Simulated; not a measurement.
**SiRu: the effect of target pressure**

The system is SiRu.

```xyz
2
Lattice="2.9161 0.0000 0.0000 0.0000 2.9161 0.0000 0.0000 0.0000 2.9161" Properties=species:S:1:pos:R:3 pbc="T T T"
Ru    0.0000    0.0000    0.0000
Si    1.4581    1.4581    1.4581
```

The cell comes from a database or a generator and needn't be the stable form of this composition.

Alike in all runs:

- Program: an electronic-structure code
- Task: relaxation of cell and atoms
- Functional: PBEsol
- Potentials or basis: all-electron LAPW, scalar-relativistic
- Basis error allowed: 0.001 eV/atom
- k mesh: 9 × 9 × 9
- Occupations: fermi-dirac, width 0.05 eV
- Spin: no spin polarisation

Each run relaxes the cell or the atoms first.

| target pressure | relaxed volume (Å³/atom) |
| --- | --- |
| 0 GPa | 12.33 |
| 5 GPa | 12.12 |
| 10 GPa | 11.93 |
| 20 GPa | ? |
| 30 GPa | 11.28 |

Q: What does the run with target pressure 20 GPa give?

A: Relaxed volume 11.58 Å³/atom.

Worked out: In Murnaghan's law V^(-B') rises as a straight line in P. The other rows fit best with B' = 3.7, V0 = 12.33 Å³/atom and B0 = 285 GPa, which gives 11.58 Å³/atom at 20 GPa, against the run's 11.58.

Timing: 5 timed runs behind this (PBEsol cell relaxation; inputs of 2 atoms) took 18 to 25 s of wall time each (median 22 s), on one thread of Arm Neoverse V1. Launch command: `dft run input.yaml --threads 1 --pin off --max-ram 3072MiB --backend cpu --events-out ev --progress --plain --runs-dir out`. The hosts were shared with other jobs. The program was a development build.
